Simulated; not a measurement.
# FeGe, settings compared

The command:

```bash
dft run input.yaml --threads 1 --pin off --max-ram 2560MiB --backend cpu --events-out ev --progress --plain --runs-dir out
```

Input:

```yaml
crystal:
  lattice:
    - [4.715651, 0.0, 0.0]
    - [0.0, 4.715651, 0.0]
    - [0.0, 0.0, 4.715651]
  atoms:
    - { symbol: Ge, position: [0.842, 0.842, 0.842] }
    - { symbol: Ge, position: [0.658, 0.158, 0.342] }
    - { symbol: Ge, position: [0.342, 0.658, 0.158] }
    - { symbol: Ge, position: [0.158, 0.342, 0.658] }
    - { symbol: Fe, position: [0.135, 0.135, 0.135] }
    - { symbol: Fe, position: [0.365, 0.865, 0.635] }
    - { symbol: Fe, position: [0.635, 0.365, 0.865] }
    - { symbol: Fe, position: [0.865, 0.635, 0.365] }
  symmetry: { tolerance: 0.0003 }
kpoints:
  mp_grid: { grid: [4, 4, 4], shift: [0, 0, 0] }
magnetization:
  spin_polarized: false
scf:
  occupations: { method: fermi_dirac }
hamiltonian:
  pseudopotentials: { kind: paw }
  xc: pbe
basis:
  ecutwfc: 420
output:
  forces: true
  stress: true
  eigenvalues: true
relax:
  max_steps: 40
  cell: {}
```

Origin of the cell: a database entry, scaled a little.

The smearing width isn't typed, so it takes its default of 0.1 eV.

Output of this run (shortened):

```
Pseudopotentials: kind: paw
Pseudopotential: Ge, paw, valence charge 14, recommended cutoff 420 eV (normal), Ge.paw
Pseudopotential: Fe, paw, valence charge 16, recommended cutoff 420 eV (normal), Fe.paw
Functional definition: PBE
  exchange = pbe_x(kappa = kappa, mu = beta*pi^2/3)
  correlation = pbe_c(beta = beta)
Crystal: 8 atoms, lattice volume = 104.864 Å³
Basis set: ecut = 420 eV, 2103 PW (Γ), exchange–correlation on 64×64×64 points (8 copies of the dense FFT grid, shifted against one another)
Bands: 72, of which v1, the nominal top of the filled ones, is band 60 counted from 1 (59 counted from 0)
Symmetry: 12 space group operations
Space group: P213 (ITA 198), of the structure as read, at distance tolerance 1.4e-3 Å
k-points: 11 of 64 (time reversal used)
[… 4 lines left out …]
Initial density: superposition of atomic densities (neutral atoms: chi_scale 0, normalization atom), corrected by the library's trained network
Functional: x = pbe(κ = 0.804, μ = 0.219515), c = pbe(β = 0.066725)
SCF iter   1: F=—  HF=-35102.386234 eV  Δρ=3.83e-3  dr2=5.83e-3  defer=8
SCF iter   2: F=—  HF=-35102.387685 eV  Δρ=1.94e-3  dr2=1.70e-3  defer=11
SCF iter   3: F=—  HF=-35102.388223 eV  Δρ=4.21e-4  dr2=8.81e-5  defer=11
SCF iter   4: F=—  HF=-35102.388461 eV  Δρ=1.00e-4  dr2=7.79e-6  defer=11
SCF iter   5: F=—  HF=-35102.388461 eV  Δρ=2.89e-5  dr2=8.32e-7  defer=11
SCF iter   6: F=—  HF=-35102.388461 eV  Δρ=1.66e-5  dr2=2.61e-7
SCF iter   7: F=-35102.388461 eV  HF=-35102.388461 eV  Δρ=7.74e-6  dr2=3.96e-8
relax step   1: F+E_penalty+E_count = -35102.388461 eV  Δ(F+E_penalty+E_count) = +0.000e0 eV  max|allowed force component| = 1.859e-1 eV/Å  Δτ_max = 0.0000 Å  P = -8.052 GPa  Ω = 104.864 Å³ […]
relax step   2: F+E_penalty+E_count = -35102.525635 eV  Δ(F+E_penalty+E_count) = -1.372e-1 eV  max|allowed force component| = 1.085e-1 eV/Å  Δτ_max = 0.0089 Å  P = -1.583 GPa  Ω = 100.740 Å³ […]
relax step   3: F+E_penalty+E_count = -35102.537235 eV  Δ(F+E_penalty+E_count) = -1.160e-2 eV  max|allowed force component| = 2.422e-2 eV/Å  Δτ_max = 0.0117 Å  P = +0.264 GPa  Ω = 99.866 Å³ […]
relax step   4: F+E_penalty+E_count = -35102.538123 eV  Δ(F+E_penalty+E_count) = -8.886e-4 eV  max|allowed force component| = 1.103e-2 eV/Å  Δτ_max = 0.0088 Å  P = +0.052 GPa  Ω = 100.119 Å³ […]
relax step   5: F+E_penalty+E_count = -35102.538224 eV  Δ(F+E_penalty+E_count) = -1.005e-4 eV  max|allowed force component| = 1.662e-4 eV/Å  Δτ_max = 0.0020 Å  P = +0.002 GPa  Ω = 100.123 Å³ […]
relax step   6: F+E_penalty+E_count = -35102.536236 eV  Δ(F+E_penalty+E_count) = +1.988e-3 eV  max|allowed force component| = 1.930e-4 eV/Å  Δτ_max = 0.0000 Å  P = +0.013 GPa  Ω = 100.123 Å³  stress off target by 1.31e-2 GPa […]
SCF 6 converged in 7 iterations: F = -35102.536236 eV  dr2 = 8.54e-12
basis re-selected at this cell: Δ(F+E_penalty+E_count) = +1.988e-3 eV, ΔP = +0.011 GPa vs the last step (what re-selecting the basis moved, of the pressure what is left beyond the Pulay corre […]
SCF converged after 7 iterations
Free energy (F): -35102.536236 eV
Harris-Foulkes:  -35102.536236 eV  (|F-HF|=0.00e0)
Internal energy: -35102.253407 eV  (E = F + TS)
E sigma→0 (E₀):  -35102.394822 eV
Entropy (-TS):   -0.282828 eV (-35.354 meV/atom)
Fermi energy:    17.255014 eV
--- Per-component energies (eV) ---
  E_band       = -1036.634528
  E_kinetic    = 1875.414245
  E_local      = -16160.625233  (includes V_loc(G=0)·N_el)
  E_nonlocal   = 2545.165910
  E_hartree    = 7015.562368
  E_xc         = -782.302011
  E_vxc        = -877.604164  (∫ρ·V_xc dr)
  E_paw        = -13545.964580  (= ΣΔE_a)
  E_vpaw       = -2450.115305  (= ΣTr[D̂ρ^β])
  E_aug_tail   = 0.004950  (compensation charges beyond the density's cutoff)
  E_ewald      = -16049.509056
  E_smearing   = -0.282828  (= −TS)
  Σ components = -35102.536236   (vs F -35102.536236, Δ=0.00e0)
--- Forces (eV/Å), atoms counted from 1 ---
  atom   1  Ge    -0.000174    -0.000174    -0.000174
  atom   2  Ge     0.000174     0.000174    -0.000174
  atom   3  Ge    -0.000174     0.000174     0.000174
  atom   4  Ge     0.000174    -0.000174     0.000174
  atom   5  Fe     0.000193     0.000193     0.000193
  atom   6  Fe    -0.000193    -0.000193     0.000193
  atom   7  Fe     0.000193    -0.000193    -0.000193
  atom   8  Fe    -0.000193     0.000193    -0.000193
  max |Σ_I F_I| component: 7.40e-17 eV/Å
--- Stress (GPa, compression-positive) ---
        0.013114       0.000000       0.000000
        0.000000       0.013114      -0.000000
        0.000000      -0.000000       0.013114
  P = ⅓ Tr σ = 0.0131 GPa (0.131 kbar)
--- Relaxed structure (5 steps of the walk, 5 accepted, 1 SCFs on fresh bases) ---
  F+E_penalty+E_count = -35102.536236 eV   max|allowed force component| = 1.930e-4 eV/Å   (the final SCF, on the basis selected at the relaxed cell)
  cell:  # Å, volume = 100.1233 Å³
    - [4.643496, 0.0, 0.0]
    - [0.0, 4.643496, 0.0]
    - [0.0, 0.0, 4.643496]
  atoms:
    - { symbol: Ge, position: [0.838973, 0.838973, 0.838973] }
    - { symbol: Ge, position: [0.661027, 0.161027, 0.338973] }
    - { symbol: Ge, position: [0.338973, 0.661027, 0.161027] }
    - { symbol: Ge, position: [0.161027, 0.338973, 0.661027] }
    - { symbol: Fe, position: [0.133428, 0.133428, 0.133428] }
    - { symbol: Fe, position: [0.366572, 0.866572, 0.633428] }
    - { symbol: Fe, position: [0.633428, 0.366572, 0.866572] }
    - { symbol: Fe, position: [0.866572, 0.633428, 0.366572] }
```

The same input was run again with these changes:

1. `kpoints.mp_grid.grid` [4, 4, 4] → [3, 3, 3]; `scf.convergence.dr2_threshold` default → 1.0e-06
2. `kpoints.mp_grid.grid` [4, 4, 4] → [1, 1, 1]
3. `scf.eigensolver.kind` default → davidson; `basis.precision` default → f64; `hamiltonian.hubbard` default → { sites: [{ species: Fe, l: d, u_eff: 8.0 }], double_counting: amf }
4. `scf.n_extra_bands` default → 0; `scf.occupations` { method: fermi_dirac } → { method: fermi_dirac, width: 0.3 }; `scf.max_iter` default → 75

| run | end | SCF iterations | volume (Å³/atom) | max force component (eV/Å) | gap on mesh (eV) | moment (μB) | ΔE(σ→0) (meV/atom) |
| --- | --- | --- | --- | --- | --- | --- | --- |
| base | converged | 39 | 12.52 | 0.000 | – | – | 0 |
| 1 | converged | 37 | 12.51 | 0.000 | – | – | -3.95 |
| 2 | converged | 38 | 12.95 | 0.001 | – | – | 391.41 |
| 3 | converged | 179 | 17.47 | 0.000 | none | – | – |
| 4 | input refused | 0 | – | – | – | – | – |

Energies are compared only where functional, datasets, charge and starting cell are the same.

Run 2 relaxed to another structure than the base run, so its differences aren't those of the setting alone.

Not properties of the system: run 1 (too coarse or loose: `kpoints.mp_grid.grid` = [3, 3, 3]), run 2 (too coarse or loose: `kpoints.mp_grid.grid` = [1, 1, 1]).

Caveats of the base run: no spin polarisation, so a magnetic state may lie lower; the k mesh is coarse if the cell is a metal; the relaxation held the start's symmetry, so the end may be a saddle point.

Run 1: the SCF threshold is loose for forces.

The base run took 36 s on 1 thread of Intel(R) Xeon(R) Platinum 8488C (Sapphire Rapids) (shared host), peak memory 0.52 GiB, from the program's own first density.
